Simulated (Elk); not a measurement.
Crystal: InP.

```xyz
2
Lattice="0.0000 2.9305 2.9305 2.9305 0.0000 2.9305 2.9305 2.9305 0.0000" Properties=species:S:1:pos:R:3 pbc="T T T"
In    0.0000    0.0000    0.0000
P     4.3957    4.3957    4.3957
```

Base run:

```yaml
Program: Elk 11.2.3 (patched build)
Functional: PBE
Potentials_or_basis: APW+lo
rgkmax: 8
k_mesh: 8 × 8 × 8
Occupations: fermi-dirac, width 0.05 eV
Spin: no spin polarisation
```

Its results: band gap on the k mesh 0.71 eV, direct.

Task: The run is repeated on the same cell with these changes: functional from PBE to LDA. What comes out?

Result: Band gap on the k mesh 0.48 eV, direct.

Caveats: spin-orbit coupling is left out, which moves the levels of the heavy elements; some core charge leaks from the spheres.

Wall-clock times with 2 atoms in the input: LDA band structure, 22 s; PBE band structure, 26 s. They ran on 2 threads of Arm Neoverse V2. Each time covers all that its run computed. The hosts were shared, so the times are rough.
